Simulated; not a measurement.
**Nuclear-site quantities of CdCl₂ as the cell is scaled**

```
Cd Cl
1.0
     1.92673    1.11240    5.81921
    -1.92673    1.11240    5.81921
     0.00000   -2.22479    5.81921
Cd Cl
1 2
Direct
  0.00000 0.00000 0.00000
  0.75000 0.75000 0.75000
  0.25000 0.25000 0.25000
```

Atom numbers follow the list: Cd1, Cl2, Cl3.

The cell is COD entry 1011332, as deposited and not checked against the literature; nothing was relaxed. It is an old determination, and later ones may differ.

The calculation used an electronic-structure code, DFT, PBEsol, all-electron PAW with datasets made for the crystal, scalar-relativistic.

The runs use a Γ-centred 8×8×8 k mesh, Fermi–Dirac smearing of 0.02 eV, cutoff 260 eV (chosen by the program for this cell), no spin polarisation.

The contact density is the mean electron density over the nuclear volume; its changes follow the s electrons' response to bonding and compression. Changes below are taken from the unscaled cell, where it is 1.03431e+06 e/Å³ at Cd1, 24044.2 e/Å³ at Cl2.


| V/V(cell) | P (GPa) | Δρ(0) Cd1 (e/Å³) | Δρ(0) Cl2 (e/Å³) |
| --- | --- | --- | --- |
| 0.9400 | 1.9 | 2.23 | -0.24 |
| 0.9600 | 0.6 | ? | -0.16 |
| 0.9800 | -0.5 | 0.65 | -0.08 |
| 0.9900 | -1.0 | ? | -0.04 |
| 1.0000 | -1.4 | 0.00 | 0.00 |
| 1.0100 | -1.9 | ? | 0.04 |
| 1.0200 | -2.3 | -0.61 | 0.07 |
| 1.0400 | -3.1 | -1.15 | 0.15 |

Fill in "Δρ(0) Cd1 (e/Å³)" for the row "0.9600".

1.41.

Give the missing entry: row "1.0100", column "Δρ(0) Cd1 (e/Å³)".

-0.31.

Fill in "Δρ(0) Cd1 (e/Å³)" for the row "0.9900".

0.30.

The datasets are made afresh for each cell, so very small changes are uncertain.

Cost: 8 timed runs behind this (inputs of 3 atoms) needed 7.3 to 16 s of wall time each (median 10 s), on one thread of Intel Xeon 6975P-C (Granite Rapids) or Intel Xeon Platinum 8488C (Sapphire Rapids). Launch command: `dft run input.yaml --threads 1 --pin off --max-ram 4096MiB --backend cpu --events-out ev --progress --plain --runs-dir out`. The hosts were shared, and the program was a development build.
